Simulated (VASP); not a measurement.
The system is TaRu.

```
CELL_PARAMETERS angstrom
3.18700 0.00000 0.00000
0.00000 3.18700 0.00000
0.00000 0.00000 3.18700
ATOMIC_POSITIONS crystal
Ta 0.50000 0.50000 0.50000
Ru 0.00000 0.00000 0.00000
```

```yaml
Program: VASP 6.6.1
Task: relaxation of cell and atoms
Functional: LDA
Potentials_or_basis: VASP PAW LDA potentials, release 64 (Ta_pv, Ru_pv)
Cutoff: 600 eV
k_mesh: 8 × 8 × 8
Occupations: fermi-dirac, width 0.05 eV
Spin: no spin polarisation
```

At the start: pressure -15.0 GPa; volume 16.19 Å³/atom.

Task: Where does the relaxation end?

Result: Over 5 steps the energy falls by 46.7 meV/atom and the volume is 15.24 Å³/atom (-5.9 %); space group Pm-3m (No. 221, to 0.05 Å).

The path:
```csv
step,energy change (eV),largest force (eV/Å),pressure (GPa),volume (Å³)
1,0.0000,0.0000,-15.04,32.37
2,0.7787,0.0000,68.43,25.76
3,-0.0929,0.0000,-1.11,30.61
4,-0.0934,0.0000,-0.27,30.51
5,-0.0934,0.0000,0.07,30.48
```

Final structure:
```cif
data_structure
_symmetry_space_group_name_H-M 'P 1'
_symmetry_Int_Tables_number 1
_cell_length_a 3.1236
_cell_length_b 3.1236
_cell_length_c 3.1236
_cell_angle_alpha 90.000
_cell_angle_beta 90.000
_cell_angle_gamma 90.000
_cell_volume 30.48
loop_
_atom_site_label
_atom_site_type_symbol
_atom_site_fract_x
_atom_site_fract_y
_atom_site_fract_z
_atom_site_occupancy
Ta1 Ta 0.50000 0.50000 0.50000 1
Ru1 Ru 0.00000 0.00000 0.00000 1
```

The LDA cell relaxation behind this (2 atoms in its input) took 63 s on one MPI rank of Intel Xeon Platinum 8259CL (Skylake/Cascade Lake). Launch command: `mpirun -np 1 vasp_std > vasp.out`. The host was shared with other jobs, which can slow a run.
